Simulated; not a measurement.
Crystal: Te2Au.

```
CELL_PARAMETERS angstrom
3.59735 -2.20730 0.00000
3.59735 2.20730 0.00000
-0.00336 0.00000 5.07030
ATOMIC_POSITIONS crystal
Au 0.00000 0.00000 0.00000
Te 0.31065 0.31065 0.71167
Te 0.68935 0.68935 0.28833
```

Base run:

```yaml
Program: an electronic-structure code
Functional: PBEsol
Potentials_or_basis: built-in PAW
Cutoff: 420 eV
Density_cutoff: 1680 eV
k_mesh: 7 × 7 × 5
Occupations: fermi-dirac, width 0.05 eV
Spin: no spin polarisation
Hubbard_terms: Au d U = 4 eV
```

Its results: band gap on the k mesh none (metal or under the smearing width); pressure -1.5 GPa; largest force 0.300 eV/Å.

After a change of settings the same cell gave: band gap on the k mesh none (metal or under the smearing width); pressure -0.5 GPa; largest force 0.513 eV/Å. Which change was it?
A. hubbard terms from Au d U = 4 eV to Au d U = 1 eV
B. spin from no spin polarisation to spin-orbit coupling, no magnetisation; hubbard terms from Au d U = 4 eV to none; hubbard projectors from ortho-atomic (the default) to none; potential files from those of the base run to others of the same set
C. hubbard terms from Au d U = 4 eV to Au d U = 8 eV
D. hubbard terms from Au d U = 4 eV to none; hubbard projectors from ortho-atomic (the default) to none

C.

Caveats: U without spin polarisation on a metal has little footing; the PAW data sets come from PBE, with cores solved anew for the run's functional, which leaves a small shift of forces and pressure; the U is typed as a test and isn't derived for this compound; the density of states is complete only up to the lowest level of the last band computed.

Not every run made on this cell is shown here.

Time and hardware: 10 timed runs behind this (inputs of 3 atoms) needed 11 to 29 s of wall time each (median 19 s), on 2 threads of various AMD EPYC, Arm Neoverse and Intel Xeon processors. For example: PBEsol band structure with spin-orbit coupling, 29 s. Launch command: `dft run input.yaml --threads 2 --pin off --max-ram 5632MiB --backend cpu --events-out ev --progress --plain --runs-dir out`. The hosts were shared, and the program was a development build.
